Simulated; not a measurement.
Runs of the program on Sb. The structure is hexagonal, space group P6_3/mmc (No. 194). The conventional cell has a = 3.355 Å, b = 3.355 Å, c = 5.470 Å, α = 90.00°, β = 90.00°, γ = 120.00°. Sb (site symmetry -6m2) has 12 Sb at 3.35 Å as nearest neighbours. This isn't the form of Sb at room conditions, which is rhombohedral.

```tsv
task	level	cell	cutoff (eV)	smearing	points for each segment of the path	gap on the mesh (eV)	pressure (GPa)	relaxed volume (Å³/atom)
band structure	BLYP	as given	420	fermi-dirac 0.05 eV	14	none	7.3	-
single point	PBE	as given	420	gaussian 0.012 eV	-	none	(a)	-
relaxation of cell and atoms	BLYP	relaxed	420	fermi-dirac 0.05 eV	-	none	0.0	33.14
relaxation of cell and atoms	revPBE	relaxed	420	fermi-dirac 0.05 eV	-	none	0.0	27.77
band structure	r2SCAN	as given	500	fermi-dirac 0.05 eV	14	none	(b)	-
```

Alike in all rows: potentials or basis built-in PAW; no spin polarisation; k mesh 9 × 9 × 5.

Problem. Estimate the missing entries.

Solution. (a) 1.5; (b) 0.7.

Caveats: the PAW data sets come from PBE, with cores solved anew for the run's functional, which leaves a small shift of forces and pressure (some runs); spin-orbit coupling is left out, which moves the levels of the heavy elements (some runs); the plane-wave basis is chosen anew once the cell has moved, so the energies of steps on either side of that aren't comparable (some runs); the volume moved by over 15 % (some runs).

A k mesh can miss the band edges, and the runs leave out spin-orbit coupling on Sb.

A gap of «none» marks a metal or a gap under the smearing width.

Wall time of the runs with 2 atoms in the input: PBE single point, 0.77 s; BLYP band structure, 2.5 s; r2SCAN band structure, 6 s; revPBE cell relaxation, 7.3 s; BLYP cell relaxation, 22 s. They ran on 2 threads of Arm Neoverse V2. Launch command: `dft run input.yaml --threads 2 --pin off --max-ram 5632MiB --backend cpu --events-out ev --progress --plain --runs-dir out`. Each time covers all that its run computed. The hosts were shared with other jobs. The program was a development build.
